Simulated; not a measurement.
**Property card for YSe**

Theory: DFT PBEsol, scalar-relativistic, plane waves, PAW.

Cutoff 420 eV; k points 12×12×12 on the computed 2-atom cell (Γ-centred); Gaussian smearing, width 0.10 eV; no spin polarisation.

The structure is relaxed at this level of theory with its symmetry kept. Whether it is the stable form of this composition wasn't checked.

```cif
data_structure
_symmetry_space_group_name_H-M 'P 1'
_symmetry_Int_Tables_number 1
_cell_length_a 4.0230
_cell_length_b 4.0230
_cell_length_c 4.0230
_cell_angle_alpha 60.000
_cell_angle_beta 60.000
_cell_angle_gamma 60.000
_cell_volume 46.04
loop_
_atom_site_label
_atom_site_type_symbol
_atom_site_fract_x
_atom_site_fract_y
_atom_site_fract_z
_atom_site_occupancy
Y1 Y 0.50000 0.50000 0.50000 1
Se1 Se 0.00000 0.00000 0.00000 1
```

* Space group: Fm-3m (No. 225)
* Volume per atom: 23.02 Å³
* Formation energy from the elements' standard states (uncorrected): -1.863 eV/atom
* Kohn–Sham band gap: none (metal)
* Density of states at the Fermi level: 1.01 states/eV per cell
* Löwdin character within 0.5 eV of the Fermi level: Y 4d 81 %, Se 4p 9 %, unprojected 6 %
* Bulk modulus: 87 GPa
* Its pressure derivative: 4.4
* Bader charges (e): Y (1 in the cell) 1.57, Se (1 in the cell) -1.57

Spin polarisation was left out, and a magnetic state may lie lower.

Run times: 8 of the runs behind this (inputs of 2 to 3 atoms) took 1.7 to 21 s of wall time each (median 3.5 s), on 1 to 4 threads of Arm Neoverse V1 or Arm Neoverse V2 (where recorded). Some hosts were shared with other jobs. The program was a development build.
